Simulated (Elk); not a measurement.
An Elk run on VIr₃ with settings drawn from a wide range, so not all are converged; totals and levels move with the basis, and no second program has checked them. Method: DFT, Wu-Cohen GGA, all-electron APW+lo, Dirac cores, scalar-relativistic bands (Elk 11.2.3 with local patches). Elk's input is in atomic units.

Command: `OMP_NUM_THREADS=1 elk` The run took 0.03 s on 1 thread of Intel(R) Xeon(R) Platinum 8259CL CPU @ 2.50GHz (Skylake/Cascade Lake), with other jobs on the host, peak memory 0.03 GiB.

```
tasks
  0
  110
  115
  15
  10

xctype
  26

rgkmax
  7

gmaxvr
  12

lmaxapw
  10

lmaxo
  7

lmaxi
  4

nrmtscf
  1.5

nempty
  12

epspot
  1e-07

epsengy
  1e-05

maxscl
  100

swidth
  0.004

stype
  3

lradstp
  2

mixtype
  1

hmaxvr
  6

reducebf
  0.5

spinpol
  .true.

tforce
  .false.

sppath
  './'

avec
  7.39082655991 0.00000000000 0.00000000000
  0.00000000000 7.39082655991 0.00000000000
  0.00000000000 0.00000000000 7.39082655991

atoms
  2
  'V.in'
  1
  0.000000000000 0.000000000000 0.000000000000   0.000 0.000 -1.000
  'Ir.in'
  3
  0.000000000000 0.500000000000 0.500000000000   0.000 0.000 0.000
  0.500000000000 0.000000000000 0.500000000000   0.000 0.000 0.000
  0.500000000000 0.500000000000 0.000000000000   0.000 0.000 0.000

ngridk
  5 5 5

wplot
  120 100 1
  -0.55 0.3
```

Muffin-tin radii in the species files: V 2.01, Ir 2.34 bohr.

The cell comes from COD entry 1523511, which wasn't checked; take it as a given geometry. The listed cell was then made from it by scaling, straining or moving an atom.

**Question.** What does the run give?

**Answer.** It refused before any iteration.
```
Error(init0): requested spin-polarised run with spin-unpolarised
 exchange-correlation functional
```
